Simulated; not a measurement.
## RbH: the effect of functional

The system is RbH.

```
Rb H
1.0
     0.00000    3.01850    3.01850
     3.01850    0.00000    3.01850
     3.01850    3.01850    0.00000
Rb H
1 1
Direct
  0.00000 0.00000 0.00000
  0.50000 0.50000 0.50000
```

Alike in all runs:

* Program: an electronic-structure code
* Task: band structure
* Potentials or basis: all-electron LAPW, scalar-relativistic
* Basis error allowed: 0.001 eV/atom
* k mesh: 8 × 8 × 8
* Occupations: fermi-dirac, width 0.05 eV
* Spin: no spin polarisation

One run gave: gap on the mesh 3.33 eV; pressure -0.2 GPa. Which functional did it use?
A. LDA
B. PBEsol
C. r2SCAN

C.

| functional | cutoff | gap on the mesh (eV) | pressure (GPa) |
| --- | --- | --- | --- |
| LDA | 108 eV (chosen from the basis error) | 2.53 | -1.5 |
| PBEsol | 108 eV (chosen from the basis error) | 2.73 | -0.6 |
| r2SCAN | 109 eV (chosen from the basis error) | 3.33 | -0.2 |

Runs at the PBE level aren't shown here.

Wall times with 2 atoms in the input: LDA band structure, 3.3 s; PBEsol band structure, 3.4 s; r2SCAN band structure, 4.7 s. They ran on one thread of Arm Neoverse V1. The times give a sense of scale, and aren't a controlled comparison. The hosts were shared with other jobs. The program was a development build.
